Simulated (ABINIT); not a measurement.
# InP (F-43m) in ABINIT: further runs, part 2 of 2

ABINIT 10.8.3 (patched build).

## (4) Band structure, PBE

Input file run.abi:

```
# Datasets: ground state, then fixed potential
ndtset 2

# Pseudopotentials
pp_dirpath "./"
pseudos "In.GGA_PBE-JTH.xml, P.GGA_PBE-JTH.xml"

# Structure
acell 3*1.0 Angstrom
rprim
     0.0000000000     2.9305000000     2.9305000000
     2.9305000000     0.0000000000     2.9305000000
     2.9305000000     2.9305000000     0.0000000000
ntypat 2
znucl 49 15
natom 2
typat 1 2
xred
     0.0000000000     0.0000000000     0.0000000000
     0.7500000000     0.7500000000     0.7500000000

# Plane-wave basis
ecut 20.0
pawecutdg 40.0

# Exchange and correlation
ixc 11

# Bands and occupations
occopt 3
tsmear 0.00183747

# SCF cycle
nstep 100

# Output
iomode 3
prtwf 0
prteig 0
prtebands 0
enunit 1
prtden1 1

# Dataset 1
kptopt1 1
ngkpt1 8 8 8
nshiftk1 1
shiftk1 0.0 0.0 0.0
nband1 13
tolvrs1 1.0e-9

# Dataset 2: bands along G-X-W-K-G-L-U-W-L-K
iscf2 -2
getden2 1
nband2 17
nbdbuf2 2
tolwfr2 1.0e-12
kptopt2 -9
ndivsm2 5
prteig2 1
prtvol2 -3
kptbounds2
     0.0000000000     0.0000000000     0.0000000000
     0.5000000000     0.0000000000     0.5000000000
     0.5000000000     0.2500000000     0.7500000000
     0.3750000000     0.3750000000     0.7500000000
     0.0000000000     0.0000000000     0.0000000000
     0.5000000000     0.5000000000     0.5000000000
     0.6250000000     0.2500000000     0.6250000000
     0.5000000000     0.2500000000     0.7500000000
     0.5000000000     0.5000000000     0.5000000000
     0.3750000000     0.3750000000     0.7500000000
```

Potentials or basis: JTH PAW PBE v2.0.

The run is started by

```
$ abinit run.abi > log 2>&1
```

run.abo:

```text
.Version 10.8.3 of ABINIT
 DATASET    1 : space group F-4 3 m (#216); Bravais cF (face-center cubic)
================================================================================
 Values of the parameters that define the memory need for DATASET  1.
     intxc =       0    ionmov =       0      iscf =      17    lmnmax =      18
     lnmax =       6     mgfft =      32  mpssoang =       3    mqgrid =    3001
     natom =       2  nloc_mem =       2    nspden =       1   nspinor =       1
    nsppol =       1      nsym =      24    n1xccc =       1    ntypat =       2
    occopt =       3   xclevel =       2
       mpw =        1475          nfft =       32768          nkpt =          29
 PAW method is used; the additional fine FFT grid is defined by:
   mgfftf=        48    nfftf =    110592
================================================================================
================================================================================

[... 1314 lines left out ...]
  18.63681
 kpt#  87, nband= 17, wtk=  1.00000, kpt=  0.3750  0.3750  0.7500 (reduced coord)
  -9.66609   -9.43534   -9.41855   -9.38456   -9.33796   -4.47267   -0.93141    1.37358
   2.73833    7.04621    9.06924   12.18580   12.21849   12.94140   14.55484   17.54491
  18.52920

== END DATASET(S) ==============================================================
================================================================================

 -outvars: echo values of variables after computation  --------
            acell      1.8897261259E+00  1.8897261259E+00  1.8897261259E+00 Bohr
           etotal1    -6.4721328564E+01
            fcart1    -3.6466980588E-29  1.2155660196E-29  1.2155660196E-29
                       3.6466980588E-29 -1.2155660196E-29 -1.2155660196E-29
            rprim      0.0000000000E+00  2.9305000000E+00  2.9305000000E+00
                       2.9305000000E+00  0.0000000000E+00  2.9305000000E+00
                       2.9305000000E+00  2.9305000000E+00  0.0000000000E+00
           strten1    -9.8400565059E-05 -9.8400565059E-05 -9.8400565059E-05
                       0.0000000000E+00  0.0000000000E+00  0.0000000000E+00
           xangst      0.0000000000E+00  0.0000000000E+00  0.0000000000E+00
                       4.3957500000E+00  4.3957500000E+00  4.3957500000E+00
             xred      0.0000000000E+00  0.0000000000E+00  0.0000000000E+00
                       7.5000000000E-01  7.5000000000E-01  7.5000000000E-01
 Calculation completed.
```

What came out:

* Free energy: -1761.1571 eV
* Band gap on the k mesh: 0.70 eV, direct
* Valence electrons inside the program's atomic spheres: In 11.25; P 1.59

Levels at the corners of the path, in eV from the valence-band top:
```
point  band 7  band 8  band 9  band 10  band 11  band 12
    Γ    0.00    0.00    0.00     0.70     4.08     4.08
    X   -5.76   -2.33   -2.33     1.76     2.27     9.20
    W   -5.61   -2.96   -2.92     4.29     4.37     5.56
    K   -5.62   -3.31   -1.95     2.36     4.38     7.50
    Γ    0.00    0.00    0.00     0.70     4.08     4.08
    L   -5.74   -0.98   -0.98     1.49     4.81     4.81
    U   -5.62   -3.31   -1.95     2.36     4.38     7.50
    W   -5.61   -2.96   -2.92     4.29     4.37     5.56
    L   -5.74   -0.98   -0.98     1.49     4.81     4.81
    K   -5.62   -3.31   -1.95     2.36     4.38     7.50
```

Caveat: the cutoff is too short for stress, so the log's stress isn't used; spin-orbit coupling is left out, which moves the levels of the heavy elements.

## (5) Equation of state, RPBE

Input file run.abi:

```
# Datasets: one volume each
ndtset 7
getwfk -1
scalecart1 3*0.9795861087
scalecart2 3*0.9864848297
scalecart3 3*0.9932883884
scalecart4 3*1.0000000000
scalecart5 3*1.0066227096
scalecart6 3*1.0131594038
scalecart7 3*1.0196128224

# Pseudopotentials
pp_dirpath "./"
pseudos "In.GGA_PBE-JTH_sp.xml, P.GGA_PBE-JTH.xml"

# Structure
acell 4.1443528445 4.1443528445 4.1443528445 Angstrom
rprim
     0.0000000000     0.7071067812     0.7071067812
     0.7071067812     0.0000000000     0.7071067812
     0.7071067812     0.7071067812     0.0000000000
ntypat 2
znucl 49 15
natom 2
typat 1 2
xred
     0.0000000000     0.0000000000     0.0000000000
     0.7500000000     0.7500000000     0.7500000000

# Plane-wave basis
ecut 544.227725 eV
pawecutdg 40.0

# k points
kptopt 1
ngkpt 8 8 8
nshiftk 1
shiftk 0.0 0.0 0.0

# Exchange and correlation
ixc 15

# Bands and occupations
nband 8
occopt 3
tsmear 0.05 eV

# SCF cycle
nstep 100
tolvrs 1.0e-9

# Output
iomode 3
prtwf 1
prtden 0
prteig 0
prtebands 0
enunit 1
```

Potentials or basis: JTH PAW PBE v2.0 sp.

The run is started by

```
$ abinit run.abi > log 2>&1
```

The run converged. Its results:

```
Equilibrium volume : 27.90 Å³/atom (rough: see the caveat)
Bulk modulus       : 56 GPa (rough)
```

Energy against volume, from the lowest point:
| volume (Å³/atom) | energy (meV/atom) |
| --- | --- |
| 23.657 | 145.59 |
| 24.160 | 106.01 |
| 24.663 | 73.44 |
| 25.167 | 47.16 |
| 25.670 | 26.52 |
| 26.173 | 10.97 |
| 26.677 | 0.00 |

Caveat: the cutoff is too short for stress, so the log's stress isn't used; pressures at fixed basis lie under the slope of the energies; the minimum lies near or beyond the end of the volumes run; the PAW data sets were made with another functional, which shifts forces and pressure a little; this set keeps more shells in the core, which shifts pressures and gaps.

## (6) Summary

```csv
task,level,potentials or basis,gap on the mesh (eV)
band structure,PW91,JTH PAW PBE v2.0,0.65
equation of state,LDA-VWN,JTH PAW LDA v2.0,-
band structure,PBE,JTH PAW PBE v2.0,0.70
equation of state,RPBE,JTH PAW PBE v2.0 sp,-
```

Alike in all rows: no spin polarisation; cell as given; k mesh 8 × 8 × 8; cutoff (eV) 544; smearing fermi-dirac 0.05 eV.

Caveats: the PAW data sets were made with another functional, which shifts forces and pressure a little (some runs); spin-orbit coupling is left out, which moves the levels of the heavy elements (some runs); pressures at fixed basis lie under the slope of the energies (some runs); the minimum lies near or beyond the end of the volumes run (some runs); this set keeps more shells in the core, which shifts pressures and gaps (some runs).

Total energies depend on the potentials used, so only differences within one code and one set of settings carry meaning.

## (7) Comparison with measurements

Step 2. Measured gap of InP: 1.4236 eV (direct; 1.6 K; a printed reference work, data compilation). This calculation gives 0.65 eV (-0.78 eV). Spin-orbit coupling on In is left out. The value is that of PW91, without temperature or zero-point motion. Semilocal functionals fall short of measured gaps as a rule.

Step 3. A measured bulk modulus of InP is 71 GPa (a printed reference work, data compilation); the calculated 71 GPa misses it by 0.0 %. That is within the rounding of the quoted value. The fit is for a static lattice scaled at fixed shape and fixed fractional positions.

Step 4. Against the measured gap of InP, 1.4236 eV (direct; 1.6 K; a printed reference work, data compilation), the calculated 0.70 eV is off by -0.73 eV. Spin-orbit coupling on In is left out. The value is that of PBE, without temperature or zero-point motion. Semilocal functionals fall short of measured gaps as a rule.
